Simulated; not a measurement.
**Varying the input for KCl**

All trials start from this input:

```yaml
crystal:
  lattice:
    - [3.839196, 0.0, 0.0]
    - [0.0, 3.839196, 0.0]
    - [0.0, 0.0, 3.839196]
  atoms:
    - { symbol: K, position: [0.0, 0.0, 0.0] }
    - { symbol: Cl, position: [0.5, 0.5, 0.5] }
basis:
  ecutwfc: 420
kpoints:
  mp_grid: { grid: [4, 4, 4] }
hamiltonian:
  xc: pbe
scf:
  occupations: { method: gaussian, width: 0.1 }
output:
  forces: true
  stress: true
  eigenvalues: true
```

Command:

```bash
dft run input.yaml --threads 1 --pin off --max-ram 1331MiB --backend cpu --events-out ev --progress --plain --runs-dir out
```

The run converges in 6 SCF iterations on 10 irreducible k-points: pressure -0.03 GPa, gap on the sampled k-points 4.80 eV.

The inputs are trials, many of them unsound on purpose. Their numbers show the effect of the settings and aren't properties of the material. Each trial's input is given as a difference from the reference's; energies are extrapolated to zero smearing where there is one, and pressure is positive in compression. Charged cells sit in a uniform background, and their pressures hang on that convention.

Trial 1:

```diff
 kpoints:
+  band_path: { path: [[0, 0, 0], [0.5, 0, 0], [0.5, 0.5, 0.5]], npoints: 8 }
```

The run converges in 6 SCF iterations on 10 irreducible k-points: the reference's energy to 0.01 meV per atom, pressure -0.03 GPa, gap on the sampled k-points 4.80 eV.

Trial 2:

```diff
 kpoints:
-  mp_grid: { grid: [4, 4, 4] }
+  mp_grid: { grid: [1, 1, 1], shift: [0.5, 0.5, 0] }
 scf:
-  occupations: { method: gaussian, width: 0.1 }
+  occupations: { method: cold, width: 0.0032 }
```

The run converges in 7 SCF iterations on 1 irreducible k-point: energy 90.3 meV per atom below the reference, pressure 1.22 GPa, gap on the sampled k-points 6.01 eV.

Trial 3:

```diff
 basis:
-  ecutwfc: 420
+  ecutwfc: 350
 hamiltonian:
-  xc: pbe
+  xc: lda
 scf:
+  mixing: { algorithm: broyden, ndim: 20, globalisation: backtrack, q_tf: 1.9 }
+  max_iter: 73
```

The run converges in 5 SCF iterations on 10 irreducible k-points: pressure -3.12 GPa, gap on the sampled k-points 4.36 eV. It warns that the cutoff lies under the recommended one, 420 eV for these potentials.

Trial 4:

```diff
 basis:
-  ecutwfc: 420
+  ecutwfc: "18 Ha"
```

The run converges in 6 SCF iterations on 10 irreducible k-points: energy 0.04 meV per atom below the reference, pressure -0.03 GPa, gap on the sampled k-points 4.80 eV.

Trial 5:

```diff
 basis:
+  ecutrho_ratio: 5
 hamiltonian:
+  dispersion: rvv10
 scf:
-  occupations: { method: gaussian, width: 0.1 }
+  occupations: { method: fermi_dirac, width: "1000 K" }
+  max_iter: 65
```

The program refuses the input:

```text
Error: inconsistent input (hamiltonian.dispersion, hamiltonian.xc): `dispersion: rvv10` has no transferable b for PBE exchange — Sabatini et al. (2013) fitted b=6.3 to rPW86, and the PBE refits of Peng & Perdew (2017) are task-dependent (b=6.6 S22 / b=10.0 layered). Use `xc: {exchange: rpw86 …
```

Next try, with these keys changed back:

```diff
 hamiltonian:
-  dispersion: rvv10
```

The run converges in 6 SCF iterations on 10 irreducible k-points: the reference's energy to 0.01 meV per atom, pressure -0.03 GPa, gap on the sampled k-points 4.80 eV.

Trial 6:

```diff
+total_charge: -2
 basis:
-  ecutwfc: 420
+  ecutwfc: "26 Ry"
 kpoints:
-  mp_grid: { grid: [4, 4, 4] }
+  mp_grid: { kspacing: 0.89 }
 hamiltonian:
-  xc: pbe
+  xc: blyp
+  dispersion: d3bj
 scf:
-  occupations: { method: gaussian, width: 0.1 }
+  occupations: { method: fixed }
+  n_extra_bands: 0
+  eigensolver: { real_solve: false }
+  max_iter: 60
+dielectric: {}
```

The program refuses the input:

```text
Error: dielectric: with output.stress: true / relax.cell: / md.ensemble: npt_langevin / elastic: — a dielectric run assembles no stress — the request is not carried onto its reference SCF, so the run would end without the tensor the deck asked for; drop the stress request and compute the stress in a separate scf run of the same crystal
```

Next try, with these keys changed back:

```diff
-dielectric: {}
```

The run converges in 7 SCF iterations on 4 irreducible k-points: pressure 1.56 GPa (with the neutralising background of the charged cell), no gap. It warns that bands overlap at the filling; that the cutoff lies under the recommended one, 420 eV for these potentials; that the bands looked metallic on the way.

Trial 7:

```diff
 basis:
-  ecutwfc: 420
+  ecutwfc: "0.4 keV"
+  xc_grid: 1
 scf:
+  max_iter: 82
```

The program refuses the input:

```text
Error: YAML parse error: error: line 10 column 12: unknown unit factor `keV`
```

Next try, with these keys changed back:

```diff
 basis:
-  ecutwfc: "0.4 keV"
+  ecutwfc: 420
```

The run converges in 6 SCF iterations on 10 irreducible k-points: energy 0.01 meV per atom below the reference, pressure -0.03 GPa, gap on the sampled k-points 4.80 eV.

Trial 8 (volume scaled):

```diff
 crystal:
   lattice:
-    - [3.839196, 0.0, 0.0]
-    - [0.0, 3.839196, 0.0]
-    - [0.0, 0.0, 3.839196]
+    - [4.0105927853, 0.0, 0.0]
+    - [0.0, 4.0105927853, 0.0]
+    - [0.0, 0.0, 4.0105927853]
+  symmetry: { detect: false }
 basis:
+  ecutrho_ratio: 4
 kpoints:
-  mp_grid: { grid: [4, 4, 4] }
+  mp_grid: { grid: [2, 2, 2] }
 hamiltonian:
-  xc: pbe
+  xc: revpbe
 scf:
-  occupations: { method: gaussian, width: 0.1 }
+  occupations: { method: gaussian }
```

The run converges in 6 SCF iterations on 8 irreducible k-points: pressure 0.19 GPa, gap on the sampled k-points 4.53 eV.